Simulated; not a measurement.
Polymorphs of ScAg₂

Theory: DFT PBE, scalar-relativistic, plane waves, PAW. All cells share a 420 eV cutoff and Γ-centred k meshes spaced at most 0.3 Å⁻¹ (0.19 for metals, 2π included).

Temperature and zero-point effects are left out. Only the structures computed here compete, so a lower one can exist. For metals, differences of a few meV/atom aren't resolved. No run is spin-polarised.

```tsv
#	started from	space group	atoms	V (Å³/atom)	ΔE (meV/atom)	gap on mesh (eV)
1	database cell	I4/mmm (No. 139)	3	19.0	0	0.00
2	2H molybdenite type, changed	P6_3/mmc (No. 194)	6	19.9	301	0.00
```

The lowest structure: Space group I4/mmm (No. 139), tetragonal, a = 3.568 Å, c = 8.966 Å. Around Sc lie 10 Ag at 2.93–2.99 Å and 4 Sc at 3.57 Å; Ag has 5 Sc at 2.93–2.99 Å, 5 Ag at 2.94–2.98 Å and 4 Ag at 3.57 Å. Its energy against the elements is -0.31 eV/atom. The zero of energy is the lowest elemental structures computed at the same level; no fitted shifts are applied.

Space group I4/mmm (No. 139). a = 3.568 Å, b = 3.568 Å, c = 8.966 Å, α = 90.00°, β = 90.00°, γ = 90.00°
```csv
atom,site,symmetry,x,y,z
Sc,2a,4/mmm,0.0000,0.0000,0.0000
Ag,4e,4mm,0.5000,0.5000,0.1662
```

The second: Space group P6_3/mmc (No. 194), hexagonal, a = 3.115 Å, c = 14.172 Å. Around Sc lie 6 Ag at 2.97 Å and 6 Sc at 3.12 Å; around Ag lie 9 Ag at 2.96–3.12 Å and 3 Sc at 2.97 Å.

Time and hardware: 7 of the runs behind this needed 4.6 to 96 s of wall time each (median 25 s), on 1 to 4 threads of various AMD EPYC and Intel Xeon processors (where recorded). Launch command of the longest: `dft run input.yaml --threads 1 --pin off --max-ram 2560MiB --backend cpu --events-out ev --progress --plain --runs-dir out`. Some hosts were shared with other jobs. The program was a development build.
